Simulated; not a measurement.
Relaxed bulk AlGaAs$_{2}$:

```xyz
4
Lattice="2.0286 1.1712 6.6239 -2.0286 1.1712 6.6239 0.0000 -2.3424 6.6239" Properties=species:S:1:pos:R:3 pbc="T T T"
Al    0.0000    0.0000   19.8665
Ga    0.0000    0.0000    9.9392
As    0.0000    0.0000    2.4768
As    0.0000    0.0000   12.4290
```

Miller indices refer to the conventional cell of R3m (No. 160), a = 4.057 Å, b = 4.057 Å, c = 19.872 Å, α = 90.00°, β = 90.00°, γ = 120.00°. The bulk's gap is 0.68 eV.

The (101) slab of 16 planes, 12.5 Å thick with 15 Å of vacuum as cut; outer planes Ga (top) and As (bottom).

Level of theory: DFT PBE, scalar-relativistic, plane waves, PAW. Cutoff 420 eV; k points 7×4×1 on the computed 16-atom cell (Γ-centred); Gaussian smearing, width 0.05 eV; no spin polarisation. The cell repeats along c with a dipole correction in the vacuum.

This cut of an insulator is polar or leaves open shells, so the slab is metallic here; real surfaces compensate by reconstruction or adsorbates. The slab's middle planes relax by over 3 % too, so it holds no bulk-like region. On relaxing, some neighbouring planes pass each other, so their spacing turns negative.

Results for the relaxed slab:

```
Surface energy (mean of both faces)   : 1.07 J/m²
Gap of the slab on the mesh           : none (metal or semimetal)
Work function                         : 4.22 eV (top), 4.61 eV (bottom)
Dipole of the slab along +c, per cell : 0.06 e·Å
```

Relaxation lowers the energy by 0.370 J/m² a face; the largest move is 0.904 Å.

```
plane (bottom to top) atoms spacing to next, bulk (Å) relaxed (Å) change (%)
                    1     As                      0.432        1.141      +164.1
                    2     Al                      1.295        0.837       -35.4
                    3     As                      0.434        0.281       -35.2
                    4     Ga                      1.299        1.393        +7.2
                    5     As                      0.432        0.508       +17.7
                    6     Al                      1.295        1.309        +1.1
                    7     As                      0.434        0.333       -23.1
                    8     Ga                      1.299        1.299         0.0
                    9     As                      0.432        0.541       +25.2
                   10     Al                      1.295        1.332        +2.9
                   11     As                      0.434        0.260       -40.0
                   12     Ga                      1.299        1.308        +0.7
                   13     As                      0.432        0.704       +62.9
                   14     Al                      1.295        1.463       +13.0
                   15     As                      0.434       -0.606      -239.9
                   16     Ga
```

Gaps are read on the k points sampled, so a band crossing between them can be missed.

Wall times, where recorded: PBE single point (16 atoms), 44 s on 2 threads of AMD EPYC 9R45 (Zen 5); PBE cell relaxation (4 atoms), 58 s on 4 threads of Arm Neoverse V2; PBE relaxation (16 atoms), 5.5 min on 2 threads of AMD EPYC 9R45 (Zen 5). Launch command of the longest: `dft run input.yaml --threads 2 --pin off --max-ram 5120MiB --backend cpu --events-out ev --progress --plain --runs-dir out`. The times give a sense of scale, and aren't a controlled comparison. The hosts were shared, and the program was a development build.
